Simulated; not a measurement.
Input of a run:

input.yaml

```yaml
crystal:
  lattice:
    - [3.8550366, 0.0, 0.0]
    - [0.0, 3.8550366, 0.0]
    - [0.0, 0.0, 3.8550366]
  atoms:
    - { symbol: Pt, position: [0.5, 0.5, 0.0] }
    - { symbol: Pt, position: [0.5, 0.0, 0.5] }
    - { symbol: Pt, position: [0.0, 0.5, 0.5] }
    - { symbol: Ni, position: [0.0, 0.0, 0.0], spin: 1.0 }
kpoints:
  mp_grid: { grid: [7, 7, 7] }
  band_path:
    path:
      - [0.0, 0.0, 0.0]
      - [0.0, 0.5, 0.0]
      - [0.5, 0.5, 0.0]
      - [0.0, 0.0, 0.0]
      - [0.5, 0.5, 0.5]
      - [0.0, 0.5, 0.0]
    npoints: 6
scf:
  occupations: { method: fermi_dirac, width: 0.05 }
hamiltonian:
  xc: lda
  pseudopotentials: { kind: all_electron, lapw: { basis_error: 0.002 } }
magnetization:
  spin_polarized: true
output:
  forces: true
  stress: true
  eigenvalues: true
```

Potentials or basis: all-electron LAPW, scalar-relativistic.

The run is started by

```console
$ dft run input.yaml --threads 4 --pin off --max-ram 12288MiB --backend cpu --events-out ev --progress --plain --runs-dir out
```

**Question.** Predict the absolute moment.

**Answer.** 0.90 μB per cell.

**Question.** Predict the site moments.

**Answer.** Pt +0.09; Ni +0.57 μB.

**Question.** Estimate the net moment.

**Answer.** 0.83 μB per cell.

Levels at the corners of the path, in eV from the Fermi level:
Spin up:
```
point  band 69  band 70  band 71  band 72  band 73  band 74  band 75  band 76
    Γ    -0.22     0.27     0.71     0.71     0.71     1.84     1.84     1.84
    X    -1.60    -1.40    -0.88    -0.69    -0.23     0.71     7.10     7.69
    M    -1.51    -1.43    -1.41    -1.41     0.59     1.46     2.15     2.15
    Γ    -0.22     0.27     0.71     0.71     0.71     1.84     1.84     1.84
    R    -0.43    -0.43    -0.40    -0.25    -0.25     0.25     0.25     0.25
    X    -1.60    -1.40    -0.88    -0.69    -0.23     0.71     7.10     7.69
```
Spin down:
```
point  band 69  band 70  band 71  band 72  band 73  band 74  band 75  band 76
    Γ     0.26     0.33     0.77     0.77     0.77     1.86     1.86     1.86
    X    -1.09    -0.95    -0.64    -0.47     0.25     0.77     7.20     7.77
    M    -1.34    -1.03    -0.90    -0.90     1.00     1.68     2.20     2.20
    Γ     0.26     0.33     0.77     0.77     0.77     1.86     1.86     1.86
    R     0.01     0.01     0.01     0.08     0.08     0.31     0.31     0.31
    X    -1.09    -0.95    -0.64    -0.47     0.25     0.77     7.20     7.77
```

Caveat: spin-orbit coupling is left out, which moves the levels of the heavy elements.

Time and hardware: the LDA band structure behind this (4 atoms in its input) needed 36 s of wall time on 4 threads of Arm Neoverse V2, with a peak memory of 0.81 GiB. The host was shared, and the program was a development build.
